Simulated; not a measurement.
GaAsO4: a ladder of calculations

Cell of run 1: a Materials Project structure (computed, not necessarily an observed phase), atoms as given.

Space group P3_121 (No. 152); a = 4.9859, c = 11.4627 Å, γ = 120.00°.

| site | Wyckoff | site symmetry | x | y | z |
| --- | --- | --- | --- | --- | --- |
| Ga | 3a | .2. | 0.4485 | 0.0000 | 0.3333 |
| As | 3b | .2. | 0.4467 | 0.0000 | 0.8333 |
| O7 | 6c | 1 | 0.2990 | 0.3952 | 0.1290 |
| O13 | 6c | 1 | 0.3961 | 0.3207 | 0.3824 |

One atom of each set is listed.

Relaxed positions (PBE, cell held):

Ga (0.4481, 0.0000, 0.3333)
As (0.4460, 0.0000, 0.8333)
O7 (0.3005, 0.3914, 0.1304)
O13 (0.3923, 0.3224, 0.3811)

All runs are DFT with the program (plane waves and PAW, scalar-relativistic unless spin–orbit coupling is named, Γ-centred meshes, Fermi–Dirac smearing where given) in this cell.

Run 1: PBE, atoms as given; 420 eV, 5×5×2 k-points, smearing 0.02 eV.
Run 2: PBE, atoms relaxed; 420 eV, 5×5×2 k-points, smearing 0.02 eV.
Run 3: r2SCAN, at the relaxed atoms; 500 eV, 5×5×2 k-points, smearing 0.02 eV.

Problem. What does each run give, and what moves the gradients most?

Solution. 

| run | Ga V_zz (η) | O7 V_zz (η) | O13 V_zz (η) |
| --- | --- | --- | --- |
| 1 | -2.27 (0.70) | 13.86 (0.46) | 13.81 (0.52) |
| 2 | -2.16 (0.49) | 13.91 (0.51) | 13.87 (0.57) |
| 3 | -2.19 (0.45) | 14.06 (0.48) | 14.05 (0.55) |

V_zz in 10²¹ V/m²; 3 of the 4 sets of like atoms are followed. Against run 1, the gradient tensors on these sites move by at most 0.56 in run 2 (O13), 0.78 in run 3 (O13). Taken one at a time, the positions of the atoms (as given or relaxed) move the tensors on these sites by up to 0.56 (largest principal value of the change, on O13), the functional (r2SCAN with its higher cutoff) by 0.29 (O13).

In runs 1, 3 the atoms aren't at the calculated equilibrium (largest force 0.35, 0.55 eV/Å).

Run times: 3 timed runs behind this (inputs of 18 atoms) needed 25 to 68 s of wall time each, on one thread of Intel Xeon Platinum 8375C (Ice Lake). Launch command: `dft run input.yaml --threads 1 --pin off --max-ram 2560MiB --backend cpu --events-out ev --progress --plain --runs-dir out`. The hosts were shared, so the times are rough. The program was a development build.
